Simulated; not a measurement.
**Electrostatic potentials at the S nuclei in Mo3S4**

Cell: an entry of the Crystallography Open Database (COD) whose atoms were relaxed with PBE, the cell held.

```cif
data_Mo3S4
_symmetry_space_group_name_H-M 'R-3:H'
_symmetry_Int_Tables_number 148
_cell_length_a 9.2000
_cell_length_b 9.2000
_cell_length_c 10.8800
_cell_angle_alpha 90.000
_cell_angle_beta 90.000
_cell_angle_gamma 120.000
loop_
_atom_site_label
_atom_site_type_symbol
_atom_site_symmetry_multiplicity
_atom_site_Wyckoff_symbol
_atom_site_fract_x
_atom_site_fract_y
_atom_site_fract_z
Mo Mo 18 f 0.8225 0.8385 0.3894
S7 S 6 c 0.0000 0.0000 0.2194
S9 S 18 f 0.9690 0.6825 0.4182
```

One atom of each set is listed; the run and its k-mesh use a cell of 14 atoms with edges of 6.43, 6.43, 6.43 Å.

All values are calculated (DFT, PBE, plane waves and PAW, scalar-relativistic, 420 eV cutoff, Γ-centred 6×6×6 k-points, Fermi–Dirac smearing 0.05 eV), not measured.

The potential at a nucleus is that of all electrons and the other nuclei. A higher potential binds the core electrons more strongly, so differences between sites of one element are the initial-state part of core-level shifts.

(1) Rank the S sites by the potential at the nucleus, lowest first, and give each against the lowest.
A. S9: 4 Mo at 2.42–2.45 Å
B. S7: 3 Mo at 2.42 Å

Answers

(1) B (0.00 V), A (0.80 V).

Cost: the run behind this (14 atoms in its input) took 46 s of wall time on 4 threads of Intel Xeon Platinum 8259CL (Skylake/Cascade Lake), with a peak memory of 1.3 GiB. Launch command: `dft run input.yaml --threads 4 --pin off --max-ram 8192MiB --backend cpu --events-out ev --progress --plain --runs-dir out`. The host was shared, so the time is rough. The program was a development build.
